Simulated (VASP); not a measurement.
# Gap at finite temperature by one special displaced supercell: loose electronic threshold for the force constants

Each of these inputs has this fault, where another one for the same material works. The last column compares the two results.

| Material | What happens |
|---|---|
| GaAs, F-43m (no. 216) | gap renormalisation off by up to 39 % of the largest value |
| PbTe, Fm-3m (no. 225) | gap renormalisation off by up to 46 % of the largest value |
| BN, F-43m (no. 216) | little changes: gap renormalisation within 15 % of the largest value |

The input for GaAs that works:

INCAR.step1:
```
ALGO = Normal
EDIFF = 1E-8
EDIFFG = -0.001
EFERMI = MIDGAP
ENCUT = 380
GGA = CA
IBRION = 2
ISIF = 3
ISMEAR = 0
LASPH = T
LCHARG = F
LREAL = F
LWAVE = F
NELM = 100
NSW = 60
PREC = Accurate
SIGMA = 0.01
```

INCAR.step2:
```
ALGO = Normal
EDIFF = 1E-7
EFERMI = MIDGAP
ENCUT = 380
GGA = CA
IBRION = 6
ISMEAR = 0
KPAR = 2
LASPH = T
LCHARG = F
LREAL = F
LWAVE = F
NELM = 100
NFREE = 2
NSW = 1
PHON_LMC = T
PHON_NSTRUCT = 0
PHON_NTLIST = 2
PHON_TLIST = 0.0 300.0
POTIM = 0.015
PREC = Accurate
SIGMA = 0.01
```

INCAR.step3:
```
ALGO = Normal
EDIFF = 1E-6
EFERMI = MIDGAP
ENCUT = 290
GGA = CA
ISMEAR = 0
LASPH = T
LCHARG = F
LREAL = F
LWAVE = F
NBANDS = 267
NCORE = 2
NELM = 100
PREC = Accurate
SIGMA = 0.01
```

KPOINTS.step1:
```
k-points
0
Gamma
  9 9 9
```

KPOINTS.step2:
```
Automatic mesh
0
Gamma
  2 2 2
  0 0 0
```

POSCAR.step1:
```
GaAs
1.0
    0.0000000000      2.8268500000      2.8268500000
    2.8268500000      0.0000000000      2.8268500000
    2.8268500000      2.8268500000      0.0000000000
As Ga
1 1
Direct
    0.7500000000      0.7500000000      0.7500000000
    0.0000000000      0.0000000000      0.0000000000
```

POSCAR.step2:
```
As Ga
 1.0000000000000000
     0.0000000000000000    8.4081966629409770    8.4081966629409770
     8.4081966629409770    0.0000000000000000    8.4081966629409770
     8.4081966629409770    8.4081966629409770    0.0000000000000000
 As  Ga
  27  27
Direct
  0.2500000000000000  0.2500000000000000  0.2500000000000000
  0.2500000000000000  0.2500000000000000  0.5833333333333333
  0.2500000000000000  0.2500000000000000  0.9166666666666666
  0.2500000000000001  0.5833333333333333  0.2499999999999999
  0.2500000000000000  0.5833333333333333  0.5833333333333333
  0.2500000000000002  0.5833333333333336  0.9166666666666664
  0.2500000000000000  0.9166666666666666  0.2500000000000000
  0.2500000000000001  0.9166666666666669  0.5833333333333331
  0.2500000000000002  0.9166666666666669  0.9166666666666664
  0.5833333333333333  0.2500000000000001  0.2499999999999999
  0.5833333333333333  0.2500000000000000  0.5833333333333333
  0.5833333333333336  0.2500000000000002  0.9166666666666664
  0.5833333333333333  0.5833333333333333  0.2500000000000000
  0.5833333333333333  0.5833333333333333  0.5833333333333333
  0.5833333333333333  0.5833333333333333  0.9166666666666667
  0.5833333333333333  0.9166666666666666  0.2500000000000000
  0.5833333333333335  0.9166666666666670  0.5833333333333330
  0.5833333333333334  0.9166666666666666  0.9166666666666666
  0.9166666666666666  0.2500000000000000  0.2500000000000000
  0.9166666666666667  0.2500000000000000  0.5833333333333333
  0.9166666666666669  0.2500000000000002  0.9166666666666664
  0.9166666666666665  0.5833333333333331  0.2500000000000001
  0.9166666666666670  0.5833333333333335  0.5833333333333330
  0.9166666666666666  0.5833333333333334  0.9166666666666666
  0.9166666666666666  0.9166666666666666  0.2500000000000000
  0.9166666666666666  0.9166666666666666  0.5833333333333334
  0.9166666666666666  0.9166666666666666  0.9166666666666666
  0.0000000000000000  0.0000000000000000 -0.0000000000000000
  0.0000000000000000  0.0000000000000000  0.3333333333333333
  0.0000000000000000  0.0000000000000000  0.6666666666666666
  0.0000000000000000  0.3333333333333333 -0.0000000000000000
 -0.0000000000000001  0.3333333333333332  0.3333333333333334
  0.0000000000000000  0.3333333333333334  0.6666666666666666
  0.0000000000000000  0.6666666666666666 -0.0000000000000000
  0.0000000000000001  0.6666666666666669  0.3333333333333333
 -0.0000000000000002  0.6666666666666664  0.6666666666666669
  0.3333333333333333  0.0000000000000000 -0.0000000000000000
  0.3333333333333332 -0.0000000000000001  0.3333333333333334
  0.3333333333333334  0.0000000000000000  0.6666666666666666
  0.3333333333333333  0.3333333333333333 -0.0000000000000000
  0.3333333333333333  0.3333333333333333  0.3333333333333333
  0.3333333333333333  0.3333333333333333  0.6666666666666667
  0.3333333333333333  0.6666666666666666 -0.0000000000000000
  0.3333333333333333  0.6666666666666667  0.3333333333333333
  0.3333333333333334  0.6666666666666666  0.6666666666666666
  0.6666666666666666  0.0000000000000000 -0.0000000000000000
  0.6666666666666669  0.0000000000000001  0.3333333333333333
  0.6666666666666664 -0.0000000000000002  0.6666666666666669
  0.6666666666666666  0.3333333333333333 -0.0000000000000000
  0.6666666666666667  0.3333333333333333  0.3333333333333333
  0.6666666666666666  0.3333333333333334  0.6666666666666666
  0.6666666666666666  0.6666666666666666 -0.0000000000000000
  0.6666666666666666  0.6666666666666666  0.3333333333333334
  0.6666666666666666  0.6666666666666666  0.6666666666666666
```

Commands (each step's output is kept before the next begins; the step before writes the POSCAR.T files):
```
cat potpaw_LDA.64/As/POTCAR potpaw_LDA.64/Ga_d/POTCAR > POTCAR
cp INCAR.step1 INCAR
cp KPOINTS.step1 KPOINTS
cp POSCAR.step1 POSCAR
mpirun -np 8 vasp_std > vasp.out
cp CONTCAR POSCAR
cp INCAR.step2 INCAR
cp KPOINTS.step2 KPOINTS
cp POSCAR.step2 POSCAR
mpirun -np 8 vasp_std > vasp.out
cp INCAR.step3 INCAR
mpirun -np 8 vasp_std > vasp.out
cp POSCAR.T=0. POSCAR
mpirun -np 8 vasp_std > vasp.out
cp POSCAR.T=300. POSCAR
mpirun -np 8 vasp_std > vasp.out
```

Changes against the working input:
```
(step 2)
- EDIFF = 1e-07
+ EDIFF = 0.001
```

The working inputs serve as the yardstick here. Their own meshes and cutoffs needn't be converged.

Timing: 9 timed runs behind this (inputs of 2 atoms) took 3.6 min to 6.8 h of wall time each (median 36 min), on 8 MPI ranks of AMD EPYC 7R13 (Zen 3) or Intel Xeon 6975P-C (Granite Rapids). The hosts were shared, so the times are rough.
